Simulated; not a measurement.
LaBi:

```
CELL_PARAMETERS angstrom
0.00000 3.28250 3.28250
3.28250 0.00000 3.28250
3.28250 3.28250 0.00000
ATOMIC_POSITIONS crystal
Bi 0.50000 0.50000 0.50000
La 0.00000 0.00000 0.00000
```

- Program: an electronic-structure code
- Task: relaxation of cell and atoms
- Functional: LDA
- Potentials or basis: all-electron LAPW, scalar-relativistic
- Basis error allowed: 0.001 eV/atom
- k mesh: 5 × 5 × 5
- Occupations: fermi-dirac, width 0.05 eV
- Spin: no spin polarisation

At the start: volume 35.37 Å³/atom.

Problem. Where does the relaxation end?

Solution. Over 4 steps the energy falls by 4.5 meV/atom and the volume is 34.43 Å³/atom (-2.7 %); space group Fm-3m (No. 225, to 0.05 Å).

The path:
```
step  energy change (eV)  largest force (eV/Å)  volume (Å³)
   1              0.0000                0.0000        70.74
   2             -0.0055                0.0000        67.67
   3             -0.0089                0.0000        68.86
   4             -0.0089                0.0000        68.86
```

Final structure:
```yaml
crystal:
  lattice:
    - [0.00000, 3.25324, 3.25324]
    - [3.25324, 0.00000, 3.25324]
    - [3.25324, 3.25324, 0.00000]
  atoms:
    - { symbol: Bi, position: [0.50000, 0.50000, 0.50000] }
    - { symbol: La, position: [0.00000, 0.00000, 0.00000] }
```

Caveat: the k mesh is thin for a metal, which can move the energy by tens of meV per atom.

The LDA cell relaxation behind this (2 atoms in its input) took 9.2 s (wall time) on 2 threads of Arm Neoverse V1, with a peak memory of 0.28 GiB. Launch command: `dft run input.yaml --threads 2 --pin off --max-ram 6144MiB --backend cpu --events-out ev --progress --plain --runs-dir out`. The host was shared, so the time is rough. The program was a development build.
